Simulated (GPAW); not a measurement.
Runs of GPAW 26.7.0 on SiC. Symmetry: P6_3mc, No. 186, hexagonal system. Conventional cell: a = 3.076 Å, b = 3.076 Å, c = 10.071 Å, α = 90.00°, β = 90.00°, γ = 120.00°. Si (site symmetry 3m) has 4 C at 1.88 to 1.89 Å as nearest neighbours. Si (site symmetry 3m) is surrounded by 4 C at 1.88 to 1.89 Å. Around C (site symmetry 3m) lie 4 Si at 1.88 to 1.89 Å. C (site symmetry 3m) is surrounded by 4 Si at 1.88 to 1.89 Å. The cell is a database's computed one.

| task | level | potentials or basis | cell | band path | band points | optimizer | fmax | max steps | gap on the mesh (eV) | pressure (GPa) | relaxed volume (Å³/atom) | largest force (eV/Å) |
| --- | --- | --- | --- | --- | --- | --- | --- | --- | --- | --- | --- | --- |
| band structure | mBEEF | GPAW PAW data sets (gpaw-data 1.2.1), pw | as given | GMKGALHA,LM,KH | 100 | - | - | - | 2.69 | 0.3 | - | 0.01 |
| relaxation of cell and atoms | PBEsol+D3 | PAW data sets generated in the run's folder for this functional, pw | relaxed to 5 GPa | - | - | BFGS | 0.02 eV/Å | 40 | 2.12 | 5.0 | - | 0.01 |
| single point | TB-mBJ | GPAW PAW data sets for LDA (gpaw-data 1.2.1), pw | as given | - | - | - | - | - | 3.14 | - | - | - |
| relaxation of cell and atoms | PW91+D4 | PAW data sets generated in the run's folder for this functional, pw | relaxed | - | - | FIRE | 0.02 eV/Å | 40 | (c) | 0.1 | 10.37 | - |
| band structure | M06-L | GPAW PAW data sets (gpaw-data 1.2.1), pw | as given | GMKGALHA,LM,KH | 100 | - | - | - | 2.33 | -2.8 | - | 0.03 |
| relaxation of cell and atoms | revTPSS | GPAW PAW data sets (gpaw-data 1.2.1), pw | relaxed | - | - | LBFGS | 0.05 eV/Å | 100 | (a) | 0.0 | 10.41 | 0.01 |
| relaxation of cell and atoms | r2SCAN+D3(BJ) | GPAW PAW data sets (gpaw-data 1.2.1), pw | relaxed | - | - | LBFGS | 0.02 eV/Å | 40 | (b) | 0.0 | 10.29 | 0.01 |
| band structure | GLLB-SC | the program's PAW data sets (release 1.2.1) made for this functional, pw | as given | GMKGALHA,LM,KH | 80 | - | - | - | 3.66 | - | - | - |

Alike in all rows: no spin polarisation; k mesh 6 × 6 × 2; cutoff (eV) 800; smearing fermi-dirac 0.05 eV.

Problem. Fill in the values left out.

Solution. (a) 2.10; (b) 2.64; (c) 2.25.

Caveats: the PAW data sets were made with another functional, which shifts forces and pressure a little (some runs); the real-space grid changes only in steps as the cell moves (some runs); a model potential gives levels but no total energy (some runs); the GLLB-SC gap is the Kohn-Sham gap of the path plus the derivative discontinuity (some runs).

A k mesh can miss the band edges.

Runs at the PBE level aren't shown here.

Time and hardware: 8 timed runs behind this (inputs of 8 atoms) took 2.2 to 8.9 min of wall time each (median 4.5 min), on one thread of various AMD EPYC and Intel Xeon processors. Of these: TB-mBJ single point, 2.2 min; PBEsol+D3 cell relaxation, 2.2 min; revTPSS cell relaxation, 4.3 min; PW91+D4 cell relaxation, 4.7 min; M06-L band structure, 6.7 min; mBEEF band structure, 8.9 min. The times give a sense of scale, and aren't a controlled comparison. The hosts were shared with other jobs, which can slow a run.
